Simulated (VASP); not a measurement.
Set up this calculation in VASP 6.6.1, as an ASE script.

```
Task                   : band structure
Functional             : PBE
Dispersion             : D3
Potentials or basis    : VASP PAW PBE potentials, release 64 (Sn_d, S_h)
Cutoff                 : 900 eV
k mesh                 : 8 × 8 × 8
Occupations            : gaussian, width 0.05 eV
Spin                   : no spin polarisation
Further INCAR settings : ALGO = Fast; EDIFF = 1.00e-07; NBANDS = 17; ISYM = 0
```

The system is SnS.

```
Sn S
1.0
    -0.03242    2.80483    2.85372
     2.89198   -0.06238    2.88368
     2.92054    2.86334   -0.09094
Sn S
1 1
Cartesian
  2.8900 2.8029 2.8232
  0.0000 0.0000 0.0000
```

The cell isn't the ideal one: cell strained at random at fixed volume.

One way to write it, as run:

run.py

```python
from ase import Atoms
from ase.calculators.vasp import Vasp
from ase.dft.bandgap import bandgap

atoms = Atoms(
    ['Sn', 'S'],
    cell=[[-0.032423, 2.804828, 2.853722], [2.891984, -0.062383, 2.883681], [2.920538, 2.863342, -0.090937]],
    scaled_positions=[[0.5, 0.5, 0.5], [0.0, 0.0, 0.0]],
    pbc=True,
)
calc = Vasp(
    directory='calc',
    xc='pbe',
    pp='PBE',
    setups={'base': 'minimal', 'Sn': '_d', 'S': '_h'},
    prec='Accurate',
    encut=900,
    ediff=1e-07,
    ismear=0,
    sigma=0.05,
    lreal=False,
    lasph=True,
    nelm=60,
    algo='Fast',
    isif=2,
    lwave=False,
    lcharg=True,
    ivdw=11,
    kpts=[8, 8, 8],
    gamma=True,
    nbands=17,
)
atoms.calc = calc

print('energy (eV):', atoms.get_potential_energy())
print('free energy (eV):', atoms.get_potential_energy(force_consistent=True))
efermi = calc.get_fermi_level()
print('Fermi level (eV):', efermi)
path = atoms.cell.bandpath(npoints=40, eps=1e-4)
print('path:', path.path)
calc.set(kpts=path.kpts, reciprocal=True, icharg=11, isym=0, lcharg=False)
calc.calculate(atoms)
print('gap on the path (eV):', bandgap(calc, efermi=efermi)[0])
print('direct gap on the path (eV):', bandgap(calc, efermi=efermi, direct=True)[0])
```

Potentials or basis: VASP PAW PBE potentials, release 64 (Sn_d, S_h).

The run is started by

```bash
$ python run.py
```

Results of the run:

- Band gap along the path: 0.33 eV, indirect (least direct gap 0.62 eV)
- Dispersion energy per atom: -0.184 eV

Caveat: the log is that of the step along the path at fixed density, whose energy, stress, charges and moments have no meaning; spin-orbit coupling is left out, which moves the levels of the heavy elements.

It took 5.3 min on 1 thread of AMD EPYC 9R45 (Zen 5), with other jobs on the host, peak memory 0.24 GiB.
